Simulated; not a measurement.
The calculation used DFT PBE, scalar-relativistic, plane waves, PAW.

Plane waves to 420 eV, a k mesh through Γ of 10×10×10 on the computed 4-atom cell and Gaussian smearing (0.10 eV); no spin polarisation.

```yaml
crystal:
  lattice:
    - [3.96245, 0.03857, 0.00000]
    - [0.03857, 3.99817, 0.00000]
    - [0.00000, 0.00000, 3.99952]
  atoms:
    - { symbol: Nb, position: [0.03089, 0.00615, 0.00000] }
    - { symbol: Rh, position: [0.99494, 0.48191, 0.50000] }
    - { symbol: Rh, position: [0.46578, 0.00995, 0.50000] }
    - { symbol: Rh, position: [0.50838, 0.50199, 0.00000] }
```

Problem. Is this geometry at equilibrium? Which atom feels the largest force?

Solution. It isn't. Atom 3 (Rh) feels (1.18, -0.72, 0.00) eV/Å, 1.388 eV/Å in size.

Problem. Give all forces and the stress.

Solution.
```tsv
atom	Fx	Fy	Fz
Nb1	-0.622	-0.056	0.000
Rh2	-0.187	0.774	0.000
Rh3	1.184	-0.724	0.000
Rh4	-0.375	0.006	0.000
```
Stress (GPa, compression positive):
```
-10.83  -4.19   0.00
 -4.19 -13.58   0.00
  0.00   0.00 -13.41
```

Timing: the PBE single point behind this (4 atoms in its input) needed 1.7 min of wall time on one thread (processor not recorded). Launch command: `dft run input.yaml --threads 1 --pin off --max-ram 1331MiB --backend cpu --events-out ev --progress --plain --runs-dir out`. The program was a development build.
